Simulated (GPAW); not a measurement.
Runs of GPAW 26.7.0 on AlAs. Symmetry: F-43m, No. 216, cubic system. Conventional cell: a = 5.661 Å, b = 5.661 Å, c = 5.661 Å, α = 90.00°, β = 90.00°, γ = 90.00°. As (site symmetry -43m) is surrounded by 4 Al at 2.45 Å. Al (site symmetry -43m) has 4 As at 2.45 Å as nearest neighbours. 

```tsv
task	level	potentials or basis	cell	k mesh	cutoff (eV)	smearing	maxiter	k mesh for the Wannier functions	wannier start	wannier functional	wannier space	other keys	mesh quality	gap on the mesh (eV)	pressure (GPa)
Wannier functions	LDA	PAW data sets generated in the run's folder for this functional, pw	as given	8 × 8 × 8	600	fermi-dirac 0.05 eV	150	4 × 4 × 4	orbitals	var	filled bands	-	not flagged	1.34	-1.0
electron localisation function	r2SCAN	GPAW PAW data sets (gpaw-data 1.2.1), pw	as given	4 × 4 × 4	510	fermi-dirac 0.01 eV	150	-	-	-	-	-	coarse	(b)	(a)
single point	LDA	the program's PAW data sets (release 1.2.1) made for this functional, pw	as given	7 × 7 × 7	450	fermi-dirac 0.05 eV	80	-	-	-	-	-	not flagged	1.45	-1.0
phonons	RPBE+D3(BJ)	the program's PAW data sets (release 1.2.1) made for this functional, pw	relaxed	5 × 5 × 5	600	marzari-vanderbilt 0.025 eV	100	-	-	-	-	several, not listed	not flagged	1.59	0.0
```

Alike in all rows: no spin polarisation.

Q: Estimate the missing entries.

A: (a) 1.2; (b) 1.78.

Caveats: some runs use coarse meshes; the cutoff is short for stress and forces, so pressures can be off by a GPa or more (some runs); an odd mesh through Γ misses points on the zone boundary, where band edges often lie (some runs); the PAW data sets were made with another functional, which shifts forces and pressure a little (some runs); the LO-TO splitting is left out (some runs); phonon bands are interpolated from a small supercell (some runs); this smearing can pin the Fermi level at a band edge (some runs).

A k mesh can miss the band edges, and the runs leave out spin-orbit coupling on As.

Cost: 4 timed runs behind this took 4.3 s to 7.7 min of wall time each, on one thread of Arm Neoverse V1. Of these: LDA single point (2 atoms), 4.3 s; RPBE+D3(BJ) phonon run, 7.7 min. This isn't a like-for-like benchmark. The hosts were shared, so the times are rough.
